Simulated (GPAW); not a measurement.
Input of a GPAW 26.7.0 run:

The input run.py:

```python
from ase import Atoms
from ase.dft.bandgap import bandgap
from ase.io import write
from ase.units import GPa
from gpaw import GPAW, PW, setup_paths

setup_paths.insert(0, '.')

atoms = Atoms(['Pt', 'Cu', 'Cu', 'Cu'],
              cell=[[3.71, 0.0, 0.0],
                    [0.0, 3.71, 0.0],
                    [0.0, 0.0, 3.71]],
              scaled_positions=[[0.0, 0.0, 0.0],
                                [0.5, 0.5, 0.0],
                                [0.5, 0.0, 0.5],
                                [0.0, 0.5, 0.5]],
              pbc=True)

calc = GPAW(mode=PW(600),
            xc='PBEsol',
            kpts={'size': (7, 7, 7), 'gamma': True},
            occupations={'name': 'fermi-dirac', 'width': 0.05},
            nbands=45,
            convergence={'density': 1e-05, 'energy': 1e-05},
            maxiter=150,
            txt='gpaw.txt')
atoms.calc = calc
energy = atoms.get_potential_energy()
forces = atoms.get_forces()
stress = atoms.get_stress()
calc.write('gs.gpw')
write('result.traj', atoms)
print(f'Energy: {energy:.6f} eV')
print('Forces (eV/A):')
print(forces.round(4))
print('Stress (GPa):', (stress / GPa).round(3))
print('Fermi level:', round(calc.get_fermi_level(), 4), 'eV')
print(f'Gap: {bandgap(calc)[0]:.4f} eV, direct: {bandgap(calc, direct=True)[0]:.4f} eV')

path = atoms.cell.bandpath('GXMGRX,MR', npoints=80, eps=1e-4)
bs_calc = calc.fixed_density(kpts=path, symmetry='off', nbands=63,
                             convergence={'bands': 'CBM+6.0', 'eigenstates': 1e-6}, txt='bands.txt')
bs = bs_calc.band_structure()
bs.write('bs.json')
print(f'Gap on the path: {bandgap(bs_calc)[0]:.4f} eV')
```

Potentials or basis: PAW data sets generated in the run's folder for this functional, pw.

Run with:

```console
$ gpaw-setup -f PBEsol Cu Pt
$ OMP_NUM_THREADS=1 python run.py
```

Question: What does it give for the band gap along the path?

Answer: None (metal or under the smearing width).

Question: Estimate the pressure.

Answer: -4.6 GPa.

Levels at the corners of the path, in eV from the Fermi level:
```tsv
point	band 21	band 22	band 23	band 24	band 25	band 26	band 27	band 28	band 29	band 30
Γ	-0.68	-0.12	-0.12	-0.12	1.84	1.84	1.84	7.17	8.82	8.82
X	-1.62	-1.47	-1.21	-1.09	-0.17	6.66	6.66	7.52	7.52	7.68
M	-1.80	-1.50	-1.50	-0.07	-0.07	0.82	1.74	9.10	10.25	10.25
Γ	-0.68	-0.12	-0.12	-0.12	1.84	1.84	1.84	7.17	8.82	8.82
R	-0.78	-0.78	-0.53	-0.53	-0.42	-0.42	-0.42	3.82	5.41	5.41
X	-1.62	-1.47	-1.21	-1.09	-0.17	6.66	6.66	7.52	7.52	7.68
M	-1.80	-1.50	-1.50	-0.07	-0.07	0.82	1.74	9.10	10.25	10.25
R	-0.78	-0.78	-0.53	-0.53	-0.42	-0.42	-0.42	3.82	5.41	5.41
```

Caveat: with these Cu and Au data sets, volumes or pressures lay over 1.5 % or 2 GPa off other programs in two to four cells of ten; spin-orbit coupling is left out, which moves the levels of the heavy elements.

Time and hardware: the PBEsol band structure behind this (4 atoms in its input) took 69 s (wall time) on one thread of Intel Xeon Platinum 8488C (Sapphire Rapids). The host was shared with other jobs.
